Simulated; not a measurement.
Set up this calculation, as the native input.

```
Task                : single point
Functional          : PBEsol0
Potentials or basis : built-in PAW
Cutoff              : 420 eV (not typed: the program's choice for these potentials)
k mesh              : 5 × 5 × 5
Occupations         : fermi-dirac, width 0.05 eV
Spin                : no spin polarisation
```

Crystal: LiO.

```xyz
2
Lattice="2.5381 0.0000 0.0000 0.0000 2.5381 0.0000 0.0000 0.0000 2.5381" Properties=species:S:1:pos:R:3 pbc="T T T"
O     0.0000    0.0000    0.0000
Li    1.2691    1.2691    1.2691
```

The cell comes from a database or a generator and needn't be the stable form of this composition.

These files were run (other wordings do the same):

input

```
crystal:
  lattice:
    - [2.538121, 0.0, 0.0]
    - [0.0, 2.538121, 0.0]
    - [0.0, 0.0, 2.538121]
  atoms:
    - { symbol: O, position: [0.0, 0.0, 0.0] }
    - { symbol: Li, position: [0.5, 0.5, 0.5] }
hamiltonian:
  xc: { exchange: pbesol, correlation: pbesol, exx: { coeff: 0.25 } }
  pseudopotentials: { kind: paw }
kpoints:
  mp_grid: { grid: [5, 5, 5] }
scf:
  occupations: { method: fermi_dirac, width: 0.05 }
output:
  forces: true
  stress: true
  eigenvalues: true
```

Results of the run:

| Quantity | Value |
| --- | --- |
| Pressure | -13.1 GPa |
| Band gap on the k mesh | none (metal or under the smearing width) |

Caveat: the k mesh is coarse (spacing up to 0.50 Å⁻¹), so the values aren't converged, least of all with exact exchange; the pressure holds a Pulay correction of +0.6 GPa for the finite cutoff; an odd number of electrons without spin polarisation forces a metal; a magnetic or distorted state may lie lower; the PAW data sets come from PBE, with cores solved anew for the run's functional, which leaves a small shift of forces and pressure; the thresholds are loose for stress.

Wall time 3.7 s on 1 × NVIDIA H100 80GB HBM3 with 2 threads of AMD EPYC 7R13 Processor (Zen 3), with other jobs on the host, peak memory 1.4 GiB.
